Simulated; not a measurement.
BaZn: input, output and frames of a trajectory

All numbers below come from DFT PBE, scalar-relativistic, plane waves, PAW. Settings: plane waves to 420 eV, k-mesh 2×2×2 (shifted by 0.5, 0.5, 0.5 steps), Fermi–Dirac smearing 0.22 eV. The mesh is coarse. No spin polarisation.

16 atoms, starting at 1.10 times the perfect crystal's volume (space group Pm-3m, the cell as given, not relaxed at this level); constant energy, velocities drawn at 2600 K, fixed cell; 15 steps of 3 fs. The run is short and not equilibrated.

The run converged.

Command:
```bash
dft run input.yaml --threads 4 --pin off --max-ram 5120MiB --backend cpu --events-out ev --progress --plain --runs-dir out
```

Input:
```yaml
crystal:
  lattice:
    - [8.420336443, 0.0, 0.0]
    - [0.0, -8.420336443, 0.0]
    - [0.0, 0.0, -8.420336443]
  atoms:
    - { symbol: Ba, position: [0.0, 0.5, 0.5] }
    - { symbol: Ba, position: [0.0, 0.5, 0.0] }
    - { symbol: Ba, position: [0.0, 0.0, 0.5] }
    - { symbol: Ba, position: [0.0, 0.0, 0.0] }
    - { symbol: Ba, position: [0.5, 0.5, 0.5] }
    - { symbol: Ba, position: [0.5, 0.5, 0.0] }
    - { symbol: Ba, position: [0.5, 0.0, 0.5] }
    - { symbol: Ba, position: [0.5, 0.0, 0.0] }
    - { symbol: Zn, position: [0.25, 0.25, 0.25] }
    - { symbol: Zn, position: [0.25, 0.25, 0.75] }
    - { symbol: Zn, position: [0.25, 0.75, 0.25] }
    - { symbol: Zn, position: [0.25, 0.75, 0.75] }
    - { symbol: Zn, position: [0.75, 0.25, 0.25] }
    - { symbol: Zn, position: [0.75, 0.25, 0.75] }
    - { symbol: Zn, position: [0.75, 0.75, 0.25] }
    - { symbol: Zn, position: [0.75, 0.75, 0.75] }
basis:
  ecutwfc: 420
kpoints:
  mp_grid: { grid: [2, 2, 2], shift: [0.5, 0.5, 0.5] }
hamiltonian:
  xc: pbe
scf:
  occupations: { method: fermi_dirac, width: 0.2241 }
  lower_state_search: "off"
  convergence: { dr2_threshold: 1.0e-07 }
output:
  forces: true
  stress: true
md:
  timestep: 3.0
  n_steps: 15
  ensemble: nve
  temperature: 2600.0
  initial_velocities: maxwell_boltzmann
  seed: 84594
```

Output (its end):
```
...
SCF converged after 8 iterations
Free energy (F): -74151.297571 eV
Harris-Foulkes:  -74151.297571 eV  (|F-HF|=8.59e-10)
Internal energy: -74149.101713 eV  (E = F + TS)
E sigma→0 (E₀):  -74150.199642 eV
Entropy (-TS):   -2.195858 eV (-137.241 meV/atom)
Fermi energy:    6.948581 eV
--- Per-component energies (eV) ---
  E_band       = -511.547811
  E_kinetic    = 2380.224804
  E_local      = -18820.791053  (includes V_loc(G=0)·N_el)
  E_nonlocal   = 5342.632434
  E_hartree    = 7746.521802
  E_xc         = -2431.265617
  E_vxc        = -1484.610044  (∫ρ·V_xc dr)
  E_paw        = -56405.622167  (= ΣΔE_a)
  E_vpaw       = -3422.041614  (= ΣTr[D̂ρ^β])
  E_aug_tail   = -0.002879  (compensation charges beyond the density's cutoff)
  E_ewald      = -11960.799036
  E_smearing   = -2.195858  (= −TS)
  E_closure    = -0.000000  (closes the sum)
  Σ components = -74151.297571   (vs F -74151.297571, Δ=0.00e0)
--- Forces (eV/Å), atoms counted from 1 ---
  atom   1  Ba     0.17026401     0.02964418     0.62484681
  atom   2  Ba     0.10025834    -0.45583103    -0.80547315
  atom   3  Ba     0.27378328     0.15304965     0.33549384
  atom   4  Ba     0.40684881     0.23863648     0.38731845
  atom   5  Ba     0.25571202     0.51851618    -0.03664987
  atom   6  Ba    -0.44726182     0.50371723    -0.29776163
  atom   7  Ba     0.32617653    -0.16919583     0.18085057
  atom   8  Ba    -0.23447773    -0.70417825    -0.65183437
  atom   9  Zn    -0.14114144    -0.40620520     0.20666863
  atom  10  Zn     0.39027901     0.08505178     0.27068355
  atom  11  Zn    -0.01271223    -0.30047677     0.13523251
  atom  12  Zn    -0.48520448     0.30266151     0.07233479
  atom  13  Zn    -0.08579973    -0.28781631    -0.29608286
  atom  14  Zn    -0.42054149     0.16851953    -0.30757005
  atom  15  Zn    -0.37277679     0.22586692    -0.11643200
  atom  16  Zn     0.27660295     0.09794380     0.29838106
  max |Σ_I F_I| component: 9.61e-5 eV/Å
--- Stress (GPa, compression-positive) ---
       -0.691723      -0.067329       0.266852
       -0.067329      -0.353392      -0.061595
        0.266852      -0.061595      -0.277874
  P = ⅓ Tr σ = -0.4410 GPa (-4.410 kbar)
--- MD trajectory: 15 steps, t = 0.0 → 45.0 fs ---
  final state: T = 1935.2 K   F+E_penalty+E_count = -74151.29757096 eV   E_kin = 3.752128 eV
  conserved energy: peak-to-peak 3.766e-4 eV (2.354e-5 eV/atom) over 45.0 fs
```

Frames along the run (Å, eV/Å; dE is the potential energy from the first frame):

```xyz
16
Lattice="8.420 0.000 0.000 0.000 -8.420 0.000 0.000 0.000 -8.420" Properties=species:S:1:pos:R:3:forces:R:3 pbc="T T T" time_fs=0.00 dE_eV=0.0000 T_K=2600
Ba    0.000   -4.210   -4.210    0.000    0.000    0.000
Ba    0.000   -4.210    0.000    0.000    0.000    0.000
Ba    0.000    0.000   -4.210    0.000    0.000    0.000
Ba    0.000    0.000    0.000    0.000    0.000    0.000
Ba    4.210   -4.210   -4.210    0.000    0.000    0.000
Ba    4.210   -4.210    0.000    0.000    0.000    0.000
Ba    4.210    0.000   -4.210    0.000    0.000    0.000
Ba    4.210    0.000    0.000    0.000    0.000    0.000
Zn    2.105   -2.105   -2.105    0.000    0.000    0.000
Zn    2.105   -2.105   -6.315    0.000    0.000    0.000
Zn    2.105   -6.315   -2.105    0.000    0.000    0.000
Zn    2.105   -6.315   -6.315    0.000    0.000    0.000
Zn    6.315   -2.105   -2.105    0.000    0.000    0.000
Zn    6.315   -2.105   -6.315    0.000    0.000    0.000
Zn    6.315   -6.315   -2.105    0.000    0.000    0.000
Zn    6.315   -6.315   -6.315    0.000    0.000    0.000
16
Lattice="8.420 0.000 0.000 0.000 -8.420 0.000 0.000 0.000 -8.420" Properties=species:S:1:pos:R:3:forces:R:3 pbc="T T T" time_fs=3.00 dE_eV=0.0061 T_K=2597
Ba   -0.004   -4.217   -4.223    0.007    0.016    0.047
Ba   -0.002   -4.201    0.025    0.016   -0.016   -0.053
Ba   -0.012   -0.005   -4.234    0.018    0.005    0.021
Ba   -0.003   -0.007   -0.018    0.015    0.022    0.022
Ba    4.199   -4.228   -4.208    0.017    0.036   -0.001
Ba    4.228   -4.221    0.006   -0.031    0.033   -0.016
Ba    4.198    0.006   -4.209    0.015   -0.014    0.020
Ba    4.225    0.013    0.019   -0.022   -0.028   -0.035
Zn    2.119   -2.081   -2.111   -0.010   -0.031    0.011
Zn    2.091   -2.097   -6.332    0.022   -0.005    0.016
Zn    2.088   -6.293   -2.105    0.003   -0.028    0.006
Zn    2.124   -6.329   -6.322   -0.022    0.012    0.002
Zn    6.306   -2.086   -2.094    0.003   -0.022   -0.021
Zn    6.320   -2.120   -6.294   -0.012    0.015   -0.019
Zn    6.350   -6.322   -2.103   -0.027    0.005   -0.004
Zn    6.305   -6.314   -6.317    0.009    0.001    0.004
16
Lattice="8.420 0.000 0.000 0.000 -8.420 0.000 0.000 0.000 -8.420" Properties=species:S:1:pos:R:3:forces:R:3 pbc="T T T" time_fs=6.00 dE_eV=0.0243 T_K=2587
Ba   -0.009   -4.223   -4.235    0.015    0.030    0.092
Ba   -0.003   -4.192    0.049    0.031   -0.036   -0.106
Ba   -0.023   -0.010   -4.258    0.036    0.011    0.043
Ba   -0.005   -0.015   -0.037    0.032    0.043    0.044
Ba    4.189   -4.245   -4.206    0.033    0.073   -0.002
Ba    4.245   -4.231    0.013   -0.062    0.065   -0.033
Ba    4.186    0.012   -4.207    0.031   -0.028    0.039
Ba    4.240    0.025    0.037   -0.044   -0.059   -0.072
Zn    2.134   -2.057   -2.116   -0.020   -0.060    0.021
Zn    2.076   -2.089   -6.348    0.044   -0.008    0.033
Zn    2.071   -6.270   -2.104    0.006   -0.054    0.013
Zn    2.144   -6.343   -6.328   -0.046    0.025    0.004
Zn    6.296   -2.066   -2.083    0.005   -0.043   -0.041
Zn    6.326   -2.135   -6.274   -0.027    0.029   -0.038
Zn    6.384   -6.329   -2.101   -0.053    0.011   -0.009
Zn    6.295   -6.312   -6.318    0.020    0.002    0.011
16
Lattice="8.420 0.000 0.000 0.000 -8.420 0.000 0.000 0.000 -8.420" Properties=species:S:1:pos:R:3:forces:R:3 pbc="T T T" time_fs=9.00 dE_eV=0.0548 T_K=2572
Ba   -0.013   -4.230   -4.248    0.023    0.041    0.137
Ba   -0.005   -4.183    0.074    0.045   -0.057   -0.159
Ba   -0.035   -0.014   -4.282    0.054    0.017    0.064
Ba   -0.008   -0.022   -0.055    0.051    0.064    0.068
Ba    4.178   -4.262   -4.204    0.051    0.109   -0.003
Ba    4.263   -4.241    0.019   -0.093    0.098   -0.049
Ba    4.174    0.018   -4.206    0.048   -0.042    0.057
Ba    4.254    0.038    0.056   -0.065   -0.092   -0.109
Zn    2.148   -2.033   -2.121   -0.029   -0.089    0.032
Zn    2.062   -2.081   -6.365    0.067   -0.010    0.050
Zn    2.054   -6.248   -2.104    0.008   -0.079    0.021
Zn    2.163   -6.358   -6.335   -0.071    0.039    0.006
Zn    6.287   -2.047   -2.073    0.005   -0.064   -0.062
Zn    6.331   -2.150   -6.253   -0.044    0.043   -0.058
Zn    6.419   -6.335   -2.100   -0.080    0.018   -0.014
Zn    6.286   -6.310   -6.320    0.031    0.004    0.019
16
Lattice="8.420 0.000 0.000 0.000 -8.420 0.000 0.000 0.000 -8.420" Properties=species:S:1:pos:R:3:forces:R:3 pbc="T T T" time_fs=15.00 dE_eV=0.1519 T_K=2522
Ba   -0.021   -4.243   -4.273    0.041    0.058    0.223
Ba   -0.008   -4.165    0.122    0.067   -0.108   -0.265
Ba   -0.058   -0.024   -4.329    0.090    0.031    0.108
Ba   -0.013   -0.037   -0.091    0.095    0.105    0.117
Ba    4.157   -4.297   -4.201    0.086    0.180   -0.007
Ba    4.297   -4.262    0.031   -0.154    0.164   -0.084
Ba    4.151    0.029   -4.202    0.086   -0.069    0.091
Ba    4.284    0.063    0.093   -0.103   -0.168   -0.187
Zn    2.176   -1.986   -2.132   -0.047   -0.143    0.054
Zn    2.033   -2.066   -6.398    0.114   -0.009    0.085
Zn    2.020   -6.203   -2.103    0.010   -0.126    0.036
Zn    2.201   -6.386   -6.348   -0.126    0.072    0.012
Zn    6.267   -2.009   -2.052    0.003   -0.104   -0.102
Zn    6.341   -2.181   -6.212   -0.085    0.069   -0.099
Zn    6.487   -6.349   -2.096   -0.134    0.037   -0.024
Zn    6.266   -6.307   -6.323    0.059    0.011    0.042
16
Lattice="8.420 0.000 0.000 0.000 -8.420 0.000 0.000 0.000 -8.420" Properties=species:S:1:pos:R:3:forces:R:3 pbc="T T T" time_fs=18.00 dE_eV=0.2184 T_K=2487
Ba   -0.026   -4.249   -4.285    0.051    0.064    0.266
Ba   -0.010   -4.156    0.146    0.076   -0.137   -0.319
Ba   -0.069   -0.029   -4.352    0.108    0.039    0.131
Ba   -0.016   -0.044   -0.109    0.119    0.125    0.143
Ba    4.146   -4.314   -4.199    0.103    0.215   -0.010
Ba    4.314   -4.272    0.037   -0.185    0.197   -0.102
Ba    4.139    0.035   -4.201    0.107   -0.082    0.106
Ba    4.298    0.076    0.111   -0.121   -0.211   -0.228
Zn    2.190   -1.962   -2.137   -0.056   -0.170    0.065
Zn    2.019   -2.058   -6.414    0.138   -0.006    0.102
Zn    2.003   -6.181   -2.102    0.010   -0.147    0.045
Zn    2.220   -6.399   -6.354   -0.156    0.090    0.016
Zn    6.258   -1.990   -2.041    0.000   -0.124   -0.122
Zn    6.346   -2.195   -6.191   -0.110    0.082   -0.120
Zn    6.521   -6.355   -2.094   -0.160    0.048   -0.030
Zn    6.256   -6.305   -6.324    0.074    0.016    0.057
16
Lattice="8.420 0.000 0.000 0.000 -8.420 0.000 0.000 0.000 -8.420" Properties=species:S:1:pos:R:3:forces:R:3 pbc="T T T" time_fs=21.00 dE_eV=0.2965 T_K=2447
Ba   -0.030   -4.256   -4.297    0.062    0.067    0.307
Ba   -0.011   -4.147    0.170    0.084   -0.168   -0.373
Ba   -0.080   -0.034   -4.376    0.127    0.048    0.153
Ba   -0.018   -0.051   -0.127    0.146    0.143    0.169
Ba    4.136   -4.331   -4.197    0.121    0.250   -0.013
Ba    4.332   -4.282    0.044   -0.215    0.230   -0.121
Ba    4.127    0.041   -4.199    0.129   -0.094    0.121
Ba    4.313    0.088    0.129   -0.138   -0.256   -0.270
Zn    2.204   -1.939   -2.143   -0.065   -0.196    0.077
Zn    2.005   -2.050   -6.430    0.164   -0.001    0.121
Zn    1.986   -6.159   -2.102    0.010   -0.168    0.054
Zn    2.238   -6.413   -6.361   -0.187    0.110    0.021
Zn    6.248   -1.971   -2.031   -0.005   -0.143   -0.142
Zn    6.351   -2.210   -6.171   -0.136    0.094   -0.141
Zn    6.555   -6.362   -2.092   -0.186    0.062   -0.037
Zn    6.247   -6.304   -6.326    0.091    0.022    0.075
16
Lattice="8.420 0.000 0.000 0.000 -8.420 0.000 0.000 0.000 -8.420" Properties=species:S:1:pos:R:3:forces:R:3 pbc="T T T" time_fs=24.00 dE_eV=0.3861 T_K=2401
Ba   -0.034   -4.262   -4.309    0.073    0.068    0.349
Ba   -0.013   -4.138    0.194    0.090   -0.201   -0.428
Ba   -0.092   -0.038   -4.399    0.145    0.058    0.176
Ba   -0.021   -0.058   -0.145    0.174    0.161    0.196
Ba    4.126   -4.348   -4.195    0.139    0.285   -0.016
Ba    4.348   -4.292    0.050   -0.245    0.264   -0.141
Ba    4.116    0.047   -4.197    0.151   -0.106    0.134
Ba    4.327    0.100    0.147   -0.154   -0.304   -0.314
Zn    2.218   -1.916   -2.148   -0.073   -0.222    0.090
Zn    1.992   -2.042   -6.446    0.190    0.005    0.139
Zn    1.970   -6.138   -2.101    0.009   -0.188    0.064
Zn    2.256   -6.427   -6.367   -0.220    0.131    0.025
Zn    6.239   -1.952   -2.021   -0.011   -0.162   -0.162
Zn    6.355   -2.225   -6.151   -0.165    0.105   -0.163
Zn    6.588   -6.368   -2.091   -0.212    0.076   -0.044
Zn    6.237   -6.302   -6.327    0.110    0.028    0.095
16
Lattice="8.420 0.000 0.000 0.000 -8.420 0.000 0.000 0.000 -8.420" Properties=species:S:1:pos:R:3:forces:R:3 pbc="T T T" time_fs=27.00 dE_eV=0.4867 T_K=2349
Ba   -0.038   -4.268   -4.320    0.085    0.068    0.390
Ba   -0.014   -4.130    0.217    0.095   -0.235   -0.482
Ba   -0.103   -0.043   -4.423    0.164    0.069    0.198
Ba   -0.023   -0.065   -0.163    0.203    0.177    0.223
Ba    4.115   -4.364   -4.193    0.156    0.320   -0.019
Ba    4.365   -4.301    0.056   -0.275    0.298   -0.161
Ba    4.104    0.052   -4.195    0.174   -0.118    0.146
Ba    4.341    0.112    0.165   -0.169   -0.355   -0.359
Zn    2.232   -1.894   -2.153   -0.082   -0.247    0.104
Zn    1.978   -2.034   -6.462    0.216    0.013    0.158
Zn    1.953   -6.116   -2.100    0.007   -0.206    0.073
Zn    2.274   -6.440   -6.374   -0.254    0.153    0.031
Zn    6.229   -1.934   -2.011   -0.018   -0.180   -0.182
Zn    6.360   -2.239   -6.131   -0.197    0.116   -0.184
Zn    6.622   -6.374   -2.089   -0.237    0.093   -0.052
Zn    6.228   -6.300   -6.328    0.130    0.036    0.118
16
Lattice="8.420 0.000 0.000 0.000 -8.420 0.000 0.000 0.000 -8.420" Properties=species:S:1:pos:R:3:forces:R:3 pbc="T T T" time_fs=30.00 dE_eV=0.5980 T_K=2292
Ba   -0.042   -4.275   -4.332    0.098    0.065    0.430
Ba   -0.015   -4.121    0.240    0.098   -0.270   -0.537
Ba   -0.114   -0.048   -4.446    0.182    0.081    0.221
Ba   -0.025   -0.072   -0.180    0.235    0.192    0.251
Ba    4.105   -4.381   -4.191    0.174    0.354   -0.022
Ba    4.382   -4.311    0.061   -0.304    0.332   -0.182
Ba    4.093    0.058   -4.193    0.198   -0.129    0.156
Ba    4.355    0.124    0.182   -0.182   -0.409   -0.406
Zn    2.246   -1.871   -2.157   -0.091   -0.273    0.118
Zn    1.965   -2.026   -6.478    0.244    0.022    0.177
Zn    1.936   -6.095   -2.099    0.005   -0.224    0.083
Zn    2.292   -6.453   -6.380   -0.290    0.176    0.037
Zn    6.220   -1.916   -2.001   -0.027   -0.199   -0.201
Zn    6.364   -2.254   -6.112   -0.230    0.126   -0.206
Zn    6.654   -6.380   -2.088   -0.261    0.111   -0.060
Zn    6.219   -6.298   -6.329    0.152    0.044    0.142
16
Lattice="8.420 0.000 0.000 0.000 -8.420 0.000 0.000 0.000 -8.420" Properties=species:S:1:pos:R:3:forces:R:3 pbc="T T T" time_fs=36.00 dE_eV=0.8499 T_K=2162
Ba   -0.050   -4.287   -4.353    0.125    0.055    0.510
Ba   -0.018   -4.105    0.285    0.102   -0.344   -0.646
Ba   -0.136   -0.057   -4.492    0.219    0.107    0.267
Ba   -0.029   -0.085   -0.215    0.301    0.216    0.306
Ba    4.085   -4.413   -4.187    0.208    0.422   -0.028
Ba    4.415   -4.329    0.073   -0.363    0.401   -0.227
Ba    4.070    0.069   -4.189    0.248   -0.148    0.172
Ba    4.383    0.146    0.216   -0.207   -0.522   -0.502
Zn    2.273   -1.828   -2.167   -0.110   -0.325    0.150
Zn    1.940   -2.010   -6.508    0.301    0.044    0.215
Zn    1.902   -6.054   -2.097   -0.001   -0.257    0.104
Zn    2.326   -6.479   -6.393   -0.365    0.225    0.050
Zn    6.200   -1.880   -1.983   -0.047   -0.235   -0.240
Zn    6.371   -2.282   -6.074   -0.302    0.145   -0.248
Zn    6.719   -6.392   -2.085   -0.308    0.152   -0.080
Zn    6.201   -6.295   -6.330    0.199    0.063    0.199
16
Lattice="8.420 0.000 0.000 0.000 -8.420 0.000 0.000 0.000 -8.420" Properties=species:S:1:pos:R:3:forces:R:3 pbc="T T T" time_fs=39.00 dE_eV=0.9891 T_K=2090
Ba   -0.054   -4.293   -4.364    0.140    0.048    0.549
Ba   -0.019   -4.097    0.307    0.102   -0.381   -0.700
Ba   -0.146   -0.061   -4.514    0.238    0.122    0.290
Ba   -0.031   -0.091   -0.232    0.336    0.226    0.334
Ba    4.075   -4.429   -4.186    0.225    0.455   -0.031
Ba    4.431   -4.338    0.078   -0.391    0.436   -0.250
Ba    4.059    0.074   -4.186    0.274   -0.156    0.177
Ba    4.397    0.157    0.233   -0.217   -0.582   -0.552
Zn    2.286   -1.807   -2.171   -0.120   -0.352    0.168
Zn    1.928   -2.002   -6.523    0.330    0.057    0.234
Zn    1.885   -6.034   -2.096   -0.005   -0.272    0.114
Zn    2.343   -6.492   -6.399   -0.405    0.250    0.057
Zn    6.190   -1.863   -1.974   -0.059   -0.253   -0.259
Zn    6.374   -2.296   -6.055   -0.341    0.153   -0.269
Zn    6.751   -6.398   -2.083   -0.330    0.175   -0.092
Zn    6.192   -6.293   -6.331    0.224    0.074    0.231
16
Lattice="8.420 0.000 0.000 0.000 -8.420 0.000 0.000 0.000 -8.420" Properties=species:S:1:pos:R:3:forces:R:3 pbc="T T T" time_fs=42.00 dE_eV=1.1359 T_K=2014
Ba   -0.058   -4.299   -4.374    0.155    0.039    0.587
Ba   -0.020   -4.090    0.329    0.102   -0.419   -0.753
Ba   -0.157   -0.065   -4.537    0.256    0.137    0.313
Ba   -0.032   -0.098   -0.249    0.371    0.233    0.361
Ba    4.065   -4.444   -4.184    0.240    0.487   -0.034
Ba    4.446   -4.346    0.083   -0.420    0.470   -0.274
Ba    4.049    0.079   -4.184    0.300   -0.163    0.180
Ba    4.411    0.168    0.249   -0.226   -0.643   -0.602
Zn    2.300   -1.786   -2.175   -0.131   -0.379    0.187
Zn    1.916   -1.994   -6.538    0.360    0.071    0.253
Zn    1.868   -6.014   -2.095   -0.009   -0.287    0.125
Zn    2.359   -6.504   -6.405   -0.445    0.276    0.065
Zn    6.181   -1.846   -1.966   -0.072   -0.270   -0.278
Zn    6.377   -2.309   -6.037   -0.380    0.161   -0.289
Zn    6.782   -6.403   -2.082   -0.352    0.200   -0.104
Zn    6.184   -6.290   -6.331    0.250    0.086    0.264
16
Lattice="8.420 0.000 0.000 0.000 -8.420 0.000 0.000 0.000 -8.420" Properties=species:S:1:pos:R:3:forces:R:3 pbc="T T T" time_fs=45.00 dE_eV=1.2894 T_K=1935
Ba   -0.061   -4.305   -4.384    0.170    0.030    0.625
Ba   -0.021   -4.082    0.350    0.100   -0.456   -0.805
Ba   -0.167   -0.070   -4.559    0.274    0.153    0.335
Ba   -0.033   -0.104   -0.265    0.407    0.239    0.387
Ba    4.056   -4.459   -4.182    0.256    0.519   -0.037
Ba    4.462   -4.354    0.088   -0.447    0.504   -0.298
Ba    4.038    0.084   -4.181    0.326   -0.169    0.181
Ba    4.424    0.178    0.265   -0.234   -0.704   -0.652
Zn    2.313   -1.766   -2.179   -0.141   -0.406    0.207
Zn    1.905   -1.986   -6.552    0.390    0.085    0.271
Zn    1.851   -5.994   -2.093   -0.013   -0.300    0.135
Zn    2.374   -6.515   -6.411   -0.485    0.303    0.072
Zn    6.171   -1.829   -1.958   -0.086   -0.288   -0.296
Zn    6.379   -2.323   -6.019   -0.421    0.169   -0.308
Zn    6.813   -6.409   -2.081   -0.373    0.226   -0.116
Zn    6.176   -6.288   -6.330    0.277    0.098    0.298
```

Wall time of the runs with 16 atoms in the input: PBE single point, 3.1 s; PBE dynamics run, 3.6 min. They ran on 4 threads (processor not recorded). The times give a sense of scale, and aren't a controlled comparison. The program was a development build.
